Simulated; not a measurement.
**Ag3SI (Pm-3m): convergence test of the plane-wave cutoff in Python**

How high a cutoff does Ag3SI (Pm-3m) need? The task is a convergence test of the plane-wave cutoff, for Ag3SI (Pm-3m).

All numbers are computed with an electronic-structure code through its Python package. Level of theory: DFT PBEsol, plane waves, PAW.

## 1. The system

It takes space group Pm-3m (No. 221, cubic). Conventional cell: a = 4.890 Å, b = 4.890 Å, c = 4.890 Å, α = 90.00°, β = 90.00°, γ = 90.00°. Around Ag (site symmetry 4/mmm) lie 2 S at 2.44 Å and 8 Ag at 3.46 Å and 4 I at 3.46 Å. S (site symmetry m-3m) has 6 Ag at 2.44 Å as nearest neighbours. Around I (site symmetry m-3m) lie 12 Ag at 3.46 Å.

The script holds or builds the structure itself.

## 2. The script

Input file ag3si_ecut.py:

```python
"""Cutoff test for Ag3SI."""

import dft as az
from tabulate import tabulate

cell = (
    az.Lattice.of((4.89, 0.0, 0.0), (0.0, 4.89, 0.0), (0.0, 0.0, 4.89))
    .atom("Ag", (0.5, 0.5, 0.0))
    .atom("Ag", (0.0, 0.5, 0.5))
    .atom("Ag", (0.5, 0.0, 0.5))
    .atom("S", (0.5, 0.5, 0.5))
    .atom("I", (0.0, 0.0, 0.0))
)

job = cell.calculation()
job = job.functional("pbesol").kpoints(density=2.5)
job = job.occupations(az.OccupationsMethod.FIXED)

rows = []
for value in [300, 375, 450, 525, 600]:
    data = job.basis(value).run(threads=1).report
    rows.append((value, data["free_energy_ev"] / len(data["lattice"]["sites"]), data["n_iterations"], data["n_pw"]))

print(tabulate(rows, headers=["cutoff (eV)", "F/atom (eV)", "iterations", "plane waves"], floatfmt=".4f", tablefmt="plain"))

# differences from the last row
for row in rows[:-1]:
    shift = 1000 * (row[1] - rows[-1][1])
    print(f"{row[0]}: {shift:+.2f} meV/atom" + ("  (within 2 meV)" if abs(shift) < 2 else ""))
```

## 3. The input behind the calls

The package turns the script's settings into the engine's input (first run):

```yaml
crystal:
  lattice:
    - [4.89, 0.0, 0.0]
    - [0.0, 4.89, 0.0]
    - [0.0, 0.0, 4.89]
  atoms:
    - { symbol: Ag, position: [0.5, 0.5, 0.0] }
    - { symbol: Ag, position: [0.0, 0.5, 0.5] }
    - { symbol: Ag, position: [0.5, 0.0, 0.5] }
    - { symbol: S, position: [0.5, 0.5, 0.5] }
    - { symbol: I, position: [0.0, 0.0, 0.0] }
basis:
  ecutwfc: 300.0
kpoints:
  mp_grid:
    kspacing: 0.4
hamiltonian:
  xc: pbesol
scf:
  occupations:
    method: fixed
```

## 4. Launch

The run is started by

```sh
$ python ag3si_ecut.py
```

What it wrote:

```text
DeckWarning: basis.ecutwfc = 300 eV is below the records' recommended 420 eV, and the density's cutoff is lower with it unless basis.ecutrho_ratio is high enough to keep the records' density cutoff: compare with a run at a higher cutoff
DeckWarning: basis.ecutwfc = 375 eV is below the records' recommended 420 eV, and the density's cutoff is lower with it unless basis.ecutrho_ratio is high enough to keep the records' density cutoff: compare with a run at a higher cutoff
  cutoff (eV)    F/atom (eV)    iterations    plane waves
          300     -6176.6898             7           1357
          375     -6176.7731             7           1935
          450     -6176.7743             7           2517
          525     -6176.7749             7           3191
          600     -6176.7750             7           3887
300: +85.24 meV/atom
375: +1.89 meV/atom  (within 2 meV)
450: +0.75 meV/atom  (within 2 meV)
525: +0.10 meV/atom  (within 2 meV)
```

(Warnings from the package without file and line.)

Run time: 15 s. Hardware: 1 thread of Arm Neoverse V1, shared host; peak memory 0.49 GiB.

## 5. What changed from run to run

The engine's inputs for some of the other runs:

Run 2, against run 1:

```diff
@@ -13 +13 @@
-  ecutwfc: 300.0
+  ecutwfc: 375.0
```

Run 4, against run 1:

```diff
@@ -13 +13 @@
-  ecutwfc: 300.0
+  ecutwfc: 525.0
```

Run 5, against run 1:

```diff
@@ -13 +13 @@
-  ecutwfc: 300.0
+  ecutwfc: 600.0
```

## 6. Run by run

The 5 runs, in the order started:

```tsv
run	cutoff (eV)	energy from run 5 (meV/atom)	gap on the mesh (eV)	SCF cycles	CPU time (s)
1	300	85.24	0.68	7	1.6
2	375	1.89	0.68	7	1.9
3	450	0.75	0.68	7	2.6
4	525	0.10	0.68	7	3.6
5	600	0.00	0.68	7	3.8
```

## 7. Outcome

| quantity | value |
| --- | --- |
| runs compared | 5 |
| last run but one, from the last | +0.10 meV/atom |
| within 5 meV/atom of the last run from | 375 |

Run 1 has a cutoff far under the recommended one, so what rests on it isn't a property of the system. From 375 eV on it stays within 2 meV an atom of the value at 600 eV; the first row (300 eV) is off by 85.2 meV and the last but one by 0.10 meV. The energy falls steadily, as expected when plane waves are added. Shifts are counted from the last row, which is itself no proven limit.
